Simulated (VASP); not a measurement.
Crystal: HoBi.

```
Bi Ho
1.0
     3.88302    0.00000    0.00000
     0.00000    3.88302    0.00000
     0.00000    0.00000    3.88302
Bi Ho
1 1
Direct
  0.50000 0.50000 0.50000
  0.00000 0.00000 0.00000
```

Measurements of this composition are mostly on another form, of space group No. 225.

```yaml
Program: VASP 6.6.1
Task: single point
Functional: PBE
Potentials_or_basis: VASP PAW PBE potentials, release 64 (Bi_d, Ho)
Cutoff: 520 eV
k_mesh: 7 × 7 × 7
Occupations: fermi-dirac, width 0.05 eV
Spin: collinear spin, ferromagnetic start
Starting_moments: "[0.0, 4.0] μB"
```

On this cell: pressure 2.3 GPa; largest force zero by symmetry; net moment 3.49 μB per cell; site moments Bi +0.01; Ho +3.38 μB; band gap on the k mesh none (metal or under the smearing width).

The same run follows on a disturbed copy (atoms moved at random, drawn with an rms of 0.05 Å):

```
Bi Ho
1.0
     3.88302    0.00000    0.00000
     0.00000    3.88302    0.00000
     0.00000    0.00000    3.88302
Bi Ho
1 1
Direct
  0.49591 0.50246 0.49457
  0.99923 0.99640 0.01730
```

**Question.** What does the disturbed cell give?

**Answer.** The energy (extrapolated to zero smearing) moves by +5.2 meV/atom; pressure 2.4 GPa; largest force 0.223 eV/Å; net moment 3.50 μB per cell; site moments Bi +0.02; Ho +3.39 μB; band gap on the k mesh none (metal or under the smearing width).

Forces in eV/Å, atoms in the order of the input:
```
Bi   0.032 -0.058  0.213
Ho  -0.032  0.058 -0.213
```

Stress tensor (GPa, compression positive):
```
 2.43 -0.01  0.03
-0.01  2.38 -0.07
 0.03 -0.07  2.34
```

Caveats: the magnetic or orbital state may not be the lowest; spin-orbit coupling is left out, which moves the levels of the heavy elements; without U or exact exchange the f levels are misplaced, which can close gaps and shift moments and volumes.

Cost: of two timed runs behind this (PBE single point; inputs of 2 atoms), the shorter needed 68 s of wall time and the longer 14 min, on one MPI rank of Intel Xeon Platinum 8559C (Emerald Rapids). Launch command: `mpirun -np 1 vasp_std > vasp.out`. The hosts were shared with other jobs.
